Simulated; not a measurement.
**Property card for AlSbO4**

Computed with DFT PBE, scalar-relativistic, plane waves, PAW.

Cutoff 420 eV; k points 6×6×10 on the computed 6-atom cell (Γ-centred); Gaussian smearing, width 0.02 eV; no spin polarisation.

The structure is relaxed at this level of theory with its symmetry kept. Whether it is the stable form of this composition wasn't checked.

```
Al Sb O
1.0
     3.17696   -3.27549    0.00000
     3.17696    3.27549    0.00000
     0.00000    0.00000    3.04986
Al Sb O
1 1 4
Direct
  0.50000 0.50000 0.50000
  0.00000 0.00000 0.00000
  0.68814 0.68814 0.00000
  0.79838 0.20162 0.50000
  0.20162 0.79838 0.50000
  0.31186 0.31186 0.00000
```

**Question.** Formation energy from the elements' standard states (uncorrected)?

**Answer.** -2.024 eV/atom.

**Question.** Kohn–Sham band gap?

**Answer.** 1.58 eV, direct at Γ.

**Question.** Löwdin character of the top 1 eV of the valence band?

**Answer.** O 2p 98 %.

**Question.** Löwdin character of the lowest 1 eV of the conduction band?

**Answer.** Sb 5s 37 %, O 2p 32 %, O 2s 19 %.

**Question.** Electron masses at the edge by Cartesian direction of the standard setting (m_e; degenerate bands sorted by energy; no spin-orbit coupling)?

**Answer.** x: 0.23; y: 0.31; z: 0.26.

**Question.** Hole masses at the edge by Cartesian direction of the standard setting (m_e; degenerate bands sorted by energy; no spin-orbit coupling)?

**Answer.** x: 0.98; y: 1.5; z: 1.8.

**Question.** Bulk modulus?

**Answer.** 183 GPa.

**Question.** Its pressure derivative?

**Answer.** 5.6.

**Question.** Electronic dielectric constant xx, yy, zz of the standard setting (independent particles)?

**Answer.** 4.5, 4.1, 4.4.

**Question.** Bader charges (e)?

**Answer.** Al (1 in the cell) 2.56, Sb (1 in the cell) 2.93, O (2 in the cell) -1.43, O (2 in the cell) -1.31.

Spin-orbit coupling is left out, which matters for the bands of heavy elements.

Cost: 12 runs of about 10 core-minutes in all, on Arm Neoverse V2 (shared hosts).